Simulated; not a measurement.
**CdS: stiffness from a series of strains**

```
CELL_PARAMETERS angstrom
4.13480 0.00000 0.00000
-2.06740 3.58084 0.00000
0.00000 0.00000 6.74900
ATOMIC_POSITIONS crystal
Cd 0.33333 0.66667 0.00000
Cd 0.66667 0.33333 0.50000
S 0.33333 0.66667 0.38500
S 0.66667 0.33333 0.88500
```

Atom numbers follow the list: Cd1, Cd2, S3, S4.

The cell is COD entry 9008862, as deposited and not checked against the literature; nothing was relaxed. It differs from other determinations.

All numbers below come from an electronic-structure code, DFT, PBE, all-electron LAPW, scalar-relativistic.

The runs use a Γ-centred 7×7×4 k mesh, Fermi–Dirac smearing of 0.01 eV, basis error target 1 meV/atom, no spin polarisation.

The strain is applied along the Cartesian axes of the cell as listed (γ is the engineering shear, twice εxy = εyz = εzx). Fractional coordinates are held (clamped ions).

σ is the change of stress from the unstrained cell, whose pressure is 2.56 GPa (positive in compression); in σ tension is positive, so slopes are stress–strain coefficients at that pressure.

Only quantities that a quadratic follows smoothly over the whole series are listed; rougher ones are left out.

```csv
γ,σxy (GPa),σyz (GPa)
-0.0300,-1.31,-0.72
-0.0200,-0.87,-0.48
-0.0100,-0.43,-0.24
0.0000,0.00,0.00
0.0100,0.43,0.23
0.0300,1.27,0.69
```

**Question.** Fit the series and read off the stiffness at zero strain.

**Answer.** Least-squares fits y = p0 + p1 x + p2 x² to the rows give σxy (GPa): p1 = 43, p2 = -24; σyz (GPa): p1 = 23.5, p2 = -14.

**Question.** One run, at γ = 0.0200, is withheld. Predict its row.

**Answer.** The fits give 0.85, 0.46; the run gave 0.85, 0.46.

Timing: 7 timed runs behind this (inputs of 4 atoms) took 90 s to 2.6 min of wall time each (median 99 s), on one thread of Arm Neoverse V2 or Intel Xeon 6975P-C (Granite Rapids), where recorded. Launch command of the longest: `dft run input.yaml --threads 1 --pin off --max-ram 4096MiB --backend cpu --events-out ev --progress --plain --runs-dir out`. Some hosts were shared with other jobs. The program was a development build.
